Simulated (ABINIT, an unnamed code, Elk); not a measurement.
## The band gap of KCl

```cif
data_structure
_symmetry_space_group_name_H-M 'Fm-3m'
_symmetry_Int_Tables_number 225
_cell_length_a 6.2929
_cell_length_b 6.2929
_cell_length_c 6.2929
_cell_angle_alpha 90.000
_cell_angle_beta 90.000
_cell_angle_gamma 90.000
_cell_volume 249.21
loop_
_atom_site_label
_atom_site_type_symbol
_atom_site_symmetry_multiplicity
_atom_site_Wyckoff_symbol
_atom_site_fract_x
_atom_site_fract_y
_atom_site_fract_z
_atom_site_occupancy
K1 K 4 a 0.00000 0.00000 0.00000 1
Cl1 Cl 4 b 0.50000 0.00000 0.00000 1
```

| rung | level | program and potentials | cutoff (eV) | k mesh | task | core time | chip | band gap (eV) | notes |
| --- | --- | --- | --- | --- | --- | --- | --- | --- | --- |
| GGA | PBEsol | unnamed code, PAW datasets made for the crystal | 220 | 7 × 7 × 7 | band structure | 4.6 s | Intel Xeon 6975P-C Granite Rapids | 5.03 | - |
| LDA | LDA | Elk, all-electron APW+lo | - | 7 × 7 × 7 | band structure | - | Arm Neoverse V2 | 4.75 | - |
| GGA | PBEsol | Elk, all-electron APW+lo | - | 7 × 7 × 7 | band structure | - | Arm Neoverse V2 | 5.05 | - |
| GGA | PBE | Elk, all-electron APW+lo | - | 7 × 7 × 7 | band structure | - | Arm Neoverse V2 | 5.21 | - |
| model potential | TB-mBJ | Elk, all-electron APW+lo | - | 7 × 7 × 7 | band structure | - | Arm Neoverse V2 | 8.32 | - |
| hybrid | PBE0 | ABINIT, SPMS NC PBE v1.0 | 490 | 6 × 6 × 6 | single point | - | Arm Neoverse V2 | 7.23 | potentials made for PBE |

Times are single runs on shared hosts, so they are rough; meshes, cutoffs and the tasks' sizes weigh on the time. All rows: no spin polarisation. Gaps are the least found on the k mesh or the band path, and a mesh can miss the band edges. The cell comes from a database and isn't always the measured one. Meshes differ between rows, which moves values too. All levels ran on this one cell, unrelaxed unless noted. Meshes are those of the run's cell of 2 atoms unless a note names another. Runs on faulty files, with rough fits or with known faults for this quantity aren't shown. No row holds spin-orbit coupling.

By rung: LDA 4.75; GGA 5.03 to 5.21; model potential 8.32; hybrid 7.23 (eV).
